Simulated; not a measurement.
Crystal: SrCo2As2.

```xyz
5
Lattice="-1.9908 1.9908 5.7244 1.9908 -1.9908 5.7244 1.9908 1.9908 -5.7244" Properties=species:S:1:pos:R:3 pbc="T T T"
Sr    0.0000    0.0000    0.0000
As    0.0000    0.0000    7.4262
As    0.0000    0.0000    4.0226
Co    1.9908    0.0000    2.8622
Co    0.0000    1.9908    2.8622
```

The cell is a database's computed one.

Base run:

* Program: an electronic-structure code
* Functional: PBEsol
* Potentials or basis: built-in PAW
* Cutoff: 420 eV (not typed: the program's choice for these potentials)
* k mesh: 9 × 9 × 9
* Occupations: fermi-dirac, width 0.05 eV
* Spin: no spin polarisation

Its results: band gap on the k mesh none (metal or under the smearing width); pressure -2.9 GPa; largest force 0.270 eV/Å.

The run is repeated on the same cell with these changes: spin from no spin polarisation to collinear spin, antiferromagnetic start. What comes out?

Band gap on the k mesh none (metal or under the smearing width); pressure -2.6 GPa; net moment 1.11 μB per cell; site moments Sr +0.01; As +0.00; Co +0.54 μB; largest force 0.264 eV/Å.

Caveats: the PAW data sets come from PBE, with cores solved anew for the run's functional, which leaves a small shift of forces and pressure; the starting moments weren't kept (some runs).

Timing: of two timed runs behind this (PBEsol single point; inputs of 5 atoms), the shorter took 3.3 s of wall time and the longer 19 s, on 2 threads of AMD EPYC 9R45 (Zen 5). Launch command: `dft run input.yaml --threads 2 --pin off --max-ram 5632MiB --backend cpu --events-out ev --progress --plain --runs-dir out`. The hosts were shared, and the program was a development build.
